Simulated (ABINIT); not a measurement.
The system is FeB2.

```
Fe B
1.0
     3.04500    0.00000    0.00000
    -1.52250    2.63705    0.00000
     0.00000    0.00000    3.03500
Fe B
1 2
Direct
  0.00000 0.00000 0.00000
  0.66667 0.33333 0.50000
  0.33333 0.66667 0.50000
```

```yaml
Program: ABINIT 10.8.3 (patched build)
Task: relaxation of cell and atoms
Functional: PBEsol
Potentials_or_basis: PseudoDojo NC SR PBEsol v0.4.1 standard
Cutoff: 1225 eV
k_mesh: 8 × 8 × 7
Occupations: fermi-dirac, width 0.05 eV
Spin: collinear spin, ferromagnetic start
Starting_moments: "[3.0, 0.0, 0.0] μB"
```

At the start: pressure -16.3 GPa; volume 8.12 Å³/atom.

Where does the relaxation end?

Over 9 steps the energy falls by 80.9 meV/atom and the volume is 7.04 Å³/atom (-13.3 %); space group P6/mmm (No. 191, to 0.05 Å); moment 0.76 μB per cell.

Step by step:
| step | energy change (eV) | largest force (eV/Å) | pressure (GPa) | volume (Å³) |
| --- | --- | --- | --- | --- |
| 1 | 0.0000 | 0.0000 | -16.29 | 24.37 |
| 2 | -0.0962 | 0.0000 | -9.64 | 23.18 |
| 3 | -0.1505 | 0.0000 | 2.79 | 21.53 |
| 4 | -0.1641 | 0.0000 | 1.13 | 21.60 |
| 5 | -0.2333 | 0.0000 | 0.84 | 20.97 |
| 6 | -0.2391 | 0.0000 | -1.01 | 21.28 |
| 7 | -0.2428 | 0.0000 | -0.11 | 21.14 |
| 8 | -0.2428 | 0.0000 | 0.00 | 21.13 |
| 9 | -0.2428 | 0.0000 | 0.00 | 21.13 |

Final structure:
```
Fe B
1.0
     3.03246    0.00000    0.00000
    -1.51623    2.62619    0.00000
     0.00000    0.00000    2.65384
Fe B
1 2
Direct
  0.00000 0.00000 0.00000
  0.66667 0.33333 0.50000
  0.33333 0.66667 0.50000
```

Caveat: the volume moved by -13 % from the deposited cell, more than functionals usually miss; a cell with one magnetic atom can't hold antiferromagnetic order, which such compounds often take.

Time and hardware: the PBEsol cell relaxation behind this (3 atoms in its input) took 5.9 min on 4 MPI ranks of Arm Neoverse V2. The command was `mpirun --bind-to none -np 4 abinit run.abi > log 2>&1`. The host was shared, so the time is rough.
